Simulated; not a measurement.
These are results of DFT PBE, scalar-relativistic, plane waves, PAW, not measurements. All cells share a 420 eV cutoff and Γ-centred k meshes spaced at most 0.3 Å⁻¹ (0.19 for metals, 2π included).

Temperature and zero-point effects are left out. Only the structures computed here compete, so a lower one can exist. The k mesh leaves about 4 meV/atom of noise in metals. Spin–orbit coupling is left out. No run is spin-polarised.

5 distinct structures were compared, and only named types are asked about.

Task: Which is lower for BiSe2, the anatase or the CaC2 structure, and by how much?

Result: The anatase structure, by 77 meV/atom. It takes 37.6 Å³/atom against 27.9.

Task: Which is lower for BiSe2, the MoSi2 (C11b) or the anatase structure, and by how much?

Result: The anatase structure, by 13 meV/atom. It takes 37.6 Å³/atom against 25.5.

Task: Which is lower for BiSe2, the MoSi2 (C11b) or the CaC2 structure, and by how much?

Result: The MoSi2 (C11b) structure, by 65 meV/atom. It takes 25.5 Å³/atom against 27.9.

Run times: 7 of the runs behind this (PBE cell relaxation; inputs of 3 to 12 atoms) needed 36 s to 17 min of wall time each (median 5 min), on 1 to 4 threads of various Arm Neoverse and Intel Xeon processors (where recorded). Some hosts were shared, so the times are rough. The program was a development build.
